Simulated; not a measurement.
# Two runs on W

The structure is an experimental refinement, used without relaxation. It was measured hot, at 2171 K.

First run: DFT, LDA, PAW with the program's default frozen-core files, scalar-relativistic.

Command: `dft run input.yaml --threads 1 --pin off --max-ram 2048MiB --backend cpu --events-out ev --progress --plain --runs-dir out` The run took 2.8 s on 1 thread of Arm Neoverse V1 (shared host), peak memory 0.33 GiB.

```yaml
crystal:
  lattice:
    - [-1.5973, 1.5973, 1.5973]
    - [1.5973, -1.5973, 1.5973]
    - [1.5973, 1.5973, -1.5973]
  atoms:
    - { symbol: W, position: [0.0, 0.0, 0.0] }
kpoints:
  mp_grid: { grid: [14, 14, 14] }
  band_path:
    path:
      - [0.0, 0.0, 0.0]
      - [0.5, -0.5, 0.5]
      - [0.0, 0.0, 0.5]
      - [0.0, 0.0, 0.0]
      - [0.25, 0.25, 0.25]
      - [0.5, -0.5, 0.5]
      - [0.25, 0.25, 0.25]
      - [0.0, 0.0, 0.5]
    npoints: 5
scf:
  occupations: { method: fermi_dirac, width: 0.03 }
hamiltonian:
  xc: lda
  pseudopotentials: { kind: paw }
output:
  forces: true
  stress: true
  eigenvalues: true
  efg: { contact_densities: true }
```

Result: converged; pressure -16.42 GPa; no gap on the k mesh; 6 SCF iterations.

No spin–orbit coupling, which matters for the heavy atoms here.

The input is then changed:

```diff
@@ -7,5 +7,5 @@
     - { symbol: W, position: [0.0, 0.0, 0.0] }
 kpoints:
-  mp_grid: { grid: [14, 14, 14] }
+  mp_grid: { grid: [7, 7, 7] }
   band_path:
     path:
@@ -29,3 +29,4 @@
   eigenvalues: true
   efg: { contact_densities: true }
+accuracy: low
```

Q: Predict the outcome of the changed run.

A: It converged; energy at zero smearing +58.5 meV/atom from the first run; pressure -15.72 GPa; no gap on the k mesh; 6 SCF iterations.

The results part of its log:

```
SCF 1 converged in 6 iterations: F = -10129.731326 eV  dr2 = 2.47e-11
  greatest PAW one-centre occupation: 1.000 electrons in one spin orbital (limit 2), on the W atom at site 0 (counted from 0), in its partial waves of l = 0
NSCF: frozen V_eff on 36 k-points
SCF converged after 6 iterations
Free energy (F): -10129.731326 eV
Harris-Foulkes:  -10129.731326 eV  (|F-HF|=1.27e-11)
Internal energy: -10129.727729 eV  (E = F + TS)
E sigma→0 (E₀):  -10129.729527 eV
Entropy (-TS):   -0.003597 eV (-3.597 meV/atom)
Fermi energy:    21.618266 eV
--- Per-component energies (eV) ---
  E_band       = -95.727779
  E_kinetic    = 449.257967
  E_local      = -624.648774  (includes V_loc(G=0)·N_el)
  E_nonlocal   = 6.011270
  E_hartree    = 221.011211
  E_xc         = -264.609706
  E_vxc        = -238.384599  (∫ρ·V_xc dr)
  E_paw        = -8309.457556  (= ΣΔE_a)
  E_vpaw       = -129.986105  (= ΣTr[D̂ρ^β])
  E_aug_tail   = -0.000071  (compensation charges beyond the density's cutoff)
  E_ewald      = -1607.575222
  E_core_change = 0.283153  (= ΣΔE_core)
  E_smearing   = -0.003597  (= −TS)
  E_closure    = -0.000000  (closes the sum)
  Σ components = -10129.731326   (vs F -10129.731326, Δ=0.00e0)
--- Forces (eV/Å), atoms counted from 1 ---
  atom   1  W      0.00000000     0.00000000    -0.00000000
  max |Σ_I F_I| component: 2.79e-31 eV/Å
--- Stress (GPa, compression-positive) ---
      -15.722832       0.000000       0.000000
       -0.000000     -15.722832       0.000000
       -0.000000       0.000000     -15.722832
  P = ⅓ Tr σ = -15.7228 GPa (-157.228 kbar)
--- PAW observables at the nuclei: V_zz in 10²¹ V/m², potentials from the cell's mean, atoms counted from 1 ---
  atom   1  W  V_zz =    +0.000000   η = 0.0000   by run symmetry: forbidden
            electrostatic potential = -14820.676908 V   contact ρ = 8788750.834178 e/Å³
--- Band table (eV; the first three rows and the last of 20) ---
  k-point 0: bands = ["-52.5828", "-16.2032", "-16.2032", "-16.2032", "12.1253", "20.3372", "20.3372", "20.3372", "23.6695", "23.6695", "36.1064"]
  k-point 1: bands = ["-52.5604", "-16.4398", "-16.2781", "-16.2042", "13.0376", "19.8251", "20.1507", "21.2472", "23.0872", "23.7018", "36.7019"]
  k-point 2: bands = ["-52.5098", "-16.9465", "-16.4428", "-16.2066", "14.9181", "18.8535", "19.7984", "23.2168", "23.7521", "23.9543", "35.6410"]
  k-point 19: bands = ["-52.3824", "-17.0335", "-16.9922", "-16.9922", "16.1886", "16.3029", "24.9422", "24.9422", "26.0341", "28.1902", "31.7272"]
```
